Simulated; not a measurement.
HoS: checking an input

We look at HoS: a measured crystal structure (space group Fm-3m), with 2 atoms per cell. Source: COD entry 9008646; it may be a high-temperature, high-pressure or metastable form.

These are results of an electronic-structure code, DFT, PBE, PAW, plane waves, scalar-relativistic, not measurements.

```yaml
crystal:
  lattice:
    - [0.0, 2.7325, 2.7325]
    - [2.7325, 0.0, 2.7325]
    - [2.7325, 2.7325, 0.0]
  atoms:
    - { symbol: Ho, position: [0.0, 0.0, 0.0] }
    - { symbol: S, position: [0.5, 0.5, 0.5] }
hamiltonian:
  xc: pbe
  pseudopotentials: { kind: paw }
basis:
  ecutwfc: 420
kpoints:
  mp_grid: { grid: [6, 6, 6] }
scf:
  occupations: { method: fermi_dirac, width: 0.05 }
  lower_state_search: "off"
  n_extra_bands: 0
  max_iter: 50
output:
  forces: true
  stress: true
```

Spin–orbit coupling is left out, so orbital moments of the f shell are missing. A semilocal functional without U tends to delocalise d and f electrons. Spin is off, though the compound may be magnetic.

Command:
```sh
dft run input.yaml --threads 2 --pin off --max-ram 5120MiB --backend cpu --events-out ev --progress --plain --runs-dir out
```

Machine: 2 threads of Arm Neoverse V1 (shared host).

**Question.** Does the program run this input?

**Answer.** No, it refuses it: inconsistent input (scf.n_extra_bands, scf.occupations.method): n_bands = 14 leaves no empty band above the 14 bands per channel that the deck's 27 electrons occupy, and the occupations search for the Fermi level (a smearing at a finite width, or tetrahedra): a level found among occupied bands alone can fill a metal as an insulator [...]

**Question.** What has to change?

**Answer.** The setting at fault is “0 bands beyond the filled ones”: with Fermi–Dirac smearing of 0.05 eV and the automatic number of bands the same cell converges in 9 iterations, with no gap on the k-mesh. Changes that cure it: 12 bands beyond the filled ones (8 iterations).
